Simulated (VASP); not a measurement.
Crystal: TlPPd5.

```
Tl Pd P
1.0
     3.97129    0.00000    0.00000
     0.00000    3.97129    0.00000
     0.00000    0.00000    7.06476
Tl Pd P
1 5 1
Direct
  0.50000 0.50000 0.00000
  0.00000 0.00000 0.00000
  0.50000 0.00000 0.69694
  0.50000 0.00000 0.30306
  0.00000 0.50000 0.69694
  0.00000 0.50000 0.30306
  0.00000 0.00000 0.50000
```

The cell comes from a database or a generator and needn't be the stable form of this composition.

| Item | Value |
| --- | --- |
| Program | VASP 6.6.1 |
| Task | single point |
| Functional | PBE |
| Potentials or basis | VASP PAW PBE potentials, release 64 (Tl_d, Pd, P) |
| Cutoff | 520 eV |
| k mesh | 7 × 7 × 4 |
| Occupations | fermi-dirac, width 0.05 eV |
| Spin | no spin polarisation |

On this cell: pressure 3.2 GPa; largest force 0.017 eV/Å; band gap on the k mesh none (metal or under the smearing width).

The same run follows on a disturbed copy (atoms moved at random, drawn with an rms of 0.05 Å):

```
Tl Pd P
1.0
     3.97129    0.00000    0.00000
     0.00000    3.97129    0.00000
     0.00000    0.00000    7.06476
Tl Pd P
1 5 1
Direct
  0.49680 0.49471 0.99678
  0.00226 0.98921 0.00501
  0.50055 0.99442 0.69308
  0.49443 0.99852 0.30148
  0.00158 0.50593 0.69629
  0.00251 0.48776 0.30154
  0.00045 0.99843 0.49645
```

Question: What does the disturbed cell give?

Answer: The energy (extrapolated to zero smearing) moves by +4.7 meV/atom; pressure 3.5 GPa; largest force 0.435 eV/Å; band gap on the k mesh none (metal or under the smearing width).

Forces on the atoms (eV/Å):
```
Tl   0.173 -0.094 -0.022
Pd  -0.162  0.163 -0.272
Pd   0.053  0.253  0.133
Pd   0.313 -0.249 -0.012
Pd  -0.062 -0.372 -0.052
Pd  -0.218  0.373  0.056
P   -0.098 -0.075  0.169
```

Stress tensor (GPa, compression positive):
```
 3.53 -0.08 -0.03
-0.08  3.42 -0.20
-0.03 -0.20  3.48
```

Of two timed runs behind this (PBE single point; inputs of 7 atoms), the shorter needed 2.9 min of wall time and the longer 8.2 min, on one MPI rank of Intel Xeon Platinum 8488C (Sapphire Rapids). Launch command: `mpirun -np 1 vasp_std > vasp.out`. The hosts were shared, so the times are rough.
